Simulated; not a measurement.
# BiSe under changes of volume

One of the cells (26.865 Å³/atom); the others are scaled copies at fixed shape and fractional positions:

```
Bi Se
1.0
     0.00000    2.99500    2.99500
     2.99500    0.00000    2.99500
     2.99500    2.99500    0.00000
Bi Se
1 1
Direct
  0.00000 0.00000 0.00000
  0.50000 0.50000 0.50000
```

Measurements of this composition are mostly on another form, of space group No. 164.

- Program: an electronic-structure code
- Functional: LDA
- Potentials or basis: all-electron LAPW, scalar-relativistic
- Cutoff: 198 eV (chosen from the basis error)
- Basis error allowed: 0.001 eV/atom
- k mesh: 8 × 8 × 8
- Occupations: fermi-dirac, width 0.05 eV
- Spin: no spin polarisation

```tsv
volume (Å³/atom)	energy over the lowest point (meV/atom)	pressure (GPa)
25.253	36.65	6.1
25.791	?	?
26.328	7.60	2.6
26.865	1.40	1.1
27.403	0.00	-0.3
27.940	2.93	-1.5
28.477	9.76	-2.6
```

What does the run at 25.791 Å³/atom give?

Energy over the lowest point 19.15 meV/atom; pressure 4.3 GPa.

Worked out: A Birch-Murnaghan fit of order 3 (a polynomial in V^(-2/3)) to the other rows has its minimum at 27.30 Å³/atom with B0 = V·E''(V) = 67 GPa and B' = 4.3. It gives 19.14 meV/atom at 25.791 Å³/atom, against the run's 19.15, and -dE/dV = 4.3 GPa, against 4.3.

Energies are extrapolated to zero smearing.

Time and hardware: 7 timed runs behind this (LDA single point; inputs of 2 atoms) took 5.5 to 6.1 s of wall time each (median 5.6 s), on one thread of Intel Xeon Platinum 8488C (Sapphire Rapids). Launch command: `dft run input.yaml --threads 1 --pin off --max-ram 3072MiB --backend cpu --events-out ev --progress --plain --runs-dir out`. The hosts were shared with other jobs. The program was a development build.
